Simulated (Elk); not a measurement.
RbCl:

```xyz
2
Lattice="0.0000 3.2740 3.2740 3.2740 0.0000 3.2740 3.2740 3.2740 0.0000" Properties=species:S:1:pos:R:3 pbc="T T T"
Rb    0.0000    0.0000    0.0000
Cl    3.2740    3.2740    3.2740
```

Base run:

| Property | Result |
| --- | --- |
| Program | Elk 11.2.3 (patched build) |
| Functional | PBEsol |
| Potentials or basis | APW+lo |
| rgkmax | 8 |
| k mesh | 7 × 7 × 7 |
| Occupations | fermi-dirac, width 0.05 eV |
| Spin | no spin polarisation |

Its results: band gap on the k mesh 4.91 eV, direct.

Task: After a change of settings the same cell gave: band gap on the k mesh 5.07 eV, direct. Which change was it?
A. functional from PBEsol to PBE
B. functional from PBEsol to TB-mBJ
C. functional from PBEsol to LDA

Result: A.

Run times: 4 timed runs behind this (inputs of 2 atoms) took 11 to 35 s of wall time each, on 2 threads of Arm Neoverse V2. The hosts were shared with other jobs, which can slow a run.
